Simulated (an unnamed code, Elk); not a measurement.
Sb: computed DOS

```cif
data_structure
_symmetry_space_group_name_H-M 'Fm-3m'
_symmetry_Int_Tables_number 225
_cell_length_a 4.6100
_cell_length_b 4.6100
_cell_length_c 4.6100
_cell_angle_alpha 90.000
_cell_angle_beta 90.000
_cell_angle_gamma 90.000
_cell_volume 97.97
loop_
_atom_site_label
_atom_site_type_symbol
_atom_site_symmetry_multiplicity
_atom_site_Wyckoff_symbol
_atom_site_fract_x
_atom_site_fract_y
_atom_site_fract_z
_atom_site_occupancy
Sb1 Sb 4 a 0.00000 0.00000 0.00000 1
```

The runs use the primitive cell with vectors (0.000, 2.305, 2.305), (2.305, 0.000, 2.305), (2.305, 2.305, 0.000) Å, to which the k mesh refers.

The cell comes from COD entry 9013009, which wasn't checked; take it as a given geometry.

No spin–orbit coupling, which matters for the heavy atoms here.

The calculation used DFT, TB-mBJ exchange potential with LDA correlation, all-electron APW+lo, Dirac cores, scalar-relativistic bands in Elk 11.2.3 with local patches.

Settings: a Γ-centred 11×11×11 k mesh, Fermi–Dirac smearing of 0.0544 eV, R·Kmax = 8 on the mean sphere radius, lmax = 10, no spin polarisation; the unnamed code's LAPW agrees with Elk's plain run of this crystal in finding no gap (where the two part, Elk's levels and gaps are left out).

Q: Which of the resolved shells contributes most within 0.3 eV of the Fermi level?

A: Sb p, with 48 % of all states there; Sb d follows with 5 %.

Q: Tabulate the density of states.

A: States per eV and cell, averaged over 0.4 eV, from -5.9 to 3.9 eV, with energies (bin centres) from the Fermi level; empty bins are left out. The partial columns, the largest 4 alone, are parts inside the muffin-tin spheres by angular momentum, or the part between the spheres (interstitial), summed over atoms of an element.
| E (eV) | total | Sb p | interstitial | Sb s | Sb d |
| --- | --- | --- | --- | --- | --- |
| -5.8 | 0.12 | 0.05 | 0.06 | 0.00 | 0.00 |
| -5.4 | 0.22 | 0.09 | 0.11 | 0.01 | 0.00 |
| -5.0 | 0.33 | 0.14 | 0.16 | 0.02 | 0.00 |
| -4.7 | 0.60 | 0.26 | 0.29 | 0.04 | 0.01 |
| -4.3 | 0.80 | 0.35 | 0.38 | 0.06 | 0.01 |
| -3.9 | 0.63 | 0.27 | 0.29 | 0.06 | 0.01 |
| -3.5 | 0.39 | 0.16 | 0.17 | 0.05 | 0.01 |
| -3.1 | 0.40 | 0.17 | 0.17 | 0.05 | 0.01 |
| -2.7 | 0.50 | 0.21 | 0.22 | 0.05 | 0.01 |
| -2.3 | 0.53 | 0.23 | 0.23 | 0.04 | 0.02 |
| -2.0 | 0.52 | 0.23 | 0.23 | 0.04 | 0.02 |
| -1.6 | 0.49 | 0.22 | 0.21 | 0.04 | 0.02 |
| -1.2 | 0.50 | 0.23 | 0.22 | 0.04 | 0.02 |
| -0.8 | 0.56 | 0.25 | 0.24 | 0.03 | 0.02 |
| -0.4 | 0.61 | 0.28 | 0.26 | 0.03 | 0.03 |
| 0.0 | 0.66 | 0.31 | 0.28 | 0.03 | 0.03 |
| 0.4 | 0.74 | 0.36 | 0.31 | 0.03 | 0.03 |
| 0.7 | 0.77 | 0.39 | 0.32 | 0.02 | 0.03 |
| 1.1 | 0.73 | 0.37 | 0.29 | 0.02 | 0.03 |
| 1.5 | 0.69 | 0.36 | 0.27 | 0.02 | 0.03 |
| 1.9 | 0.66 | 0.36 | 0.25 | 0.02 | 0.03 |
| 2.3 | 0.63 | 0.35 | 0.23 | 0.01 | 0.03 |
| 2.7 | 0.61 | 0.35 | 0.22 | 0.01 | 0.03 |
| 3.1 | 0.60 | 0.35 | 0.20 | 0.01 | 0.02 |
| 3.4 | 0.54 | 0.33 | 0.18 | 0.01 | 0.02 |
| 3.8 | 0.49 | 0.31 | 0.15 | 0.01 | 0.02 |

Wall time of the runs: unnamed code, 7.5 s on one thread (processor not recorded). Each time covers all that its run computed. Some hosts were shared, so the times are rough. The unnamed code was a development build.
